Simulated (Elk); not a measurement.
# Where the states of CdSe lie

```
Cd Se
1.0
     4.34609    0.00000    0.00000
    -2.17304    3.76382    0.00000
     0.00000    0.00000    7.08984
Cd Se
2 2
Direct
  0.66667 0.33333 0.49995
  0.33333 0.66667 0.99995
  0.66667 0.33333 0.87591
  0.33333 0.66667 0.37591
```

Structure from Materials Project entry mp-1070 (possibly hypothetical), not relaxed further.

The calculation used DFT, PBE, all-electron APW+lo, Dirac cores, scalar-relativistic bands in Elk 11.2.3 with local patches.

Settings: a Γ-centred 6×6×4 k mesh, Fermi–Dirac smearing of 0.0136 eV, R·Kmax = 8 on the mean sphere radius, lmax = 10, no spin polarisation; no run of a second program bears this one out, and levels, gaps and moments can depend on Elk's basis and start.

Q: Which of the resolved shells contributes most in the top eV of the valence band?

A: Se p, with 50 % of all states there; Cd d follows with 7 %.

Q: Tabulate the density of states.

A: States per eV and cell, averaged over 0.6 eV, from -4.5 to 4.0 eV, with energies (bin centres) from the valence-band top; empty bins are left out. The partial columns, the largest 4 alone, are parts inside the muffin-tin spheres by angular momentum, or the part between the spheres (interstitial), summed over atoms of an element.
```json
{"E (eV)": "-4.3", "total": "0.89", "interstitial": "0.43", "Se p": "0.25", "Cd s": "0.17", "Cd p": "0.01"}
{"E (eV)": "-3.7", "total": "3.58", "interstitial": "1.69", "Se p": "1.00", "Cd s": "0.67", "Cd p": "0.04"}
{"E (eV)": "-3.1", "total": "1.44", "interstitial": "0.65", "Se p": "0.41", "Cd s": "0.23", "Cd p": "0.02"}
{"E (eV)": "-2.6", "total": "1.54", "interstitial": "0.74", "Se p": "0.53", "Cd s": "0.10", "Cd p": "0.07"}
{"E (eV)": "-2.0", "total": "3.15", "interstitial": "1.49", "Se p": "1.24", "Cd s": "0.07", "Cd p": "0.19"}
{"E (eV)": "-1.4", "total": "4.61", "interstitial": "2.00", "Se p": "2.04", "Cd s": "0.04", "Cd p": "0.27"}
{"E (eV)": "-0.8", "total": "4.42", "interstitial": "1.77", "Se p": "2.13", "Cd s": "0.01", "Cd p": "0.23"}
{"E (eV)": "-0.2", "total": "1.12", "interstitial": "0.41", "Se p": "0.58", "Cd s": "0.00", "Cd p": "0.04"}
{"E (eV)": "0.3", "total": "0.01", "interstitial": "0.00", "Se p": "0.01", "Cd s": "0.00", "Cd p": "0.00"}
{"E (eV)": "0.9", "total": "0.01", "interstitial": "0.00", "Se p": "0.00", "Cd s": "0.00", "Cd p": "0.00"}
{"E (eV)": "1.5", "total": "0.05", "interstitial": "0.02", "Se p": "0.01", "Cd s": "0.01", "Cd p": "0.00"}
{"E (eV)": "2.1", "total": "0.23", "interstitial": "0.11", "Se p": "0.05", "Cd s": "0.04", "Cd p": "0.01"}
{"E (eV)": "2.6", "total": "0.99", "interstitial": "0.49", "Se p": "0.16", "Cd s": "0.19", "Cd p": "0.04"}
{"E (eV)": "3.2", "total": "2.84", "interstitial": "1.46", "Se p": "0.41", "Cd s": "0.55", "Cd p": "0.13"}
{"E (eV)": "3.8", "total": "2.30", "interstitial": "1.17", "Se p": "0.37", "Cd s": "0.47", "Cd p": "0.09"}
```

Cost: the Elk run behind this (4 atoms in its input) took 6.5 min on one thread of Arm Neoverse V2. The command was `OMP_NUM_THREADS=1 elk`. The host was shared, so the time is rough.
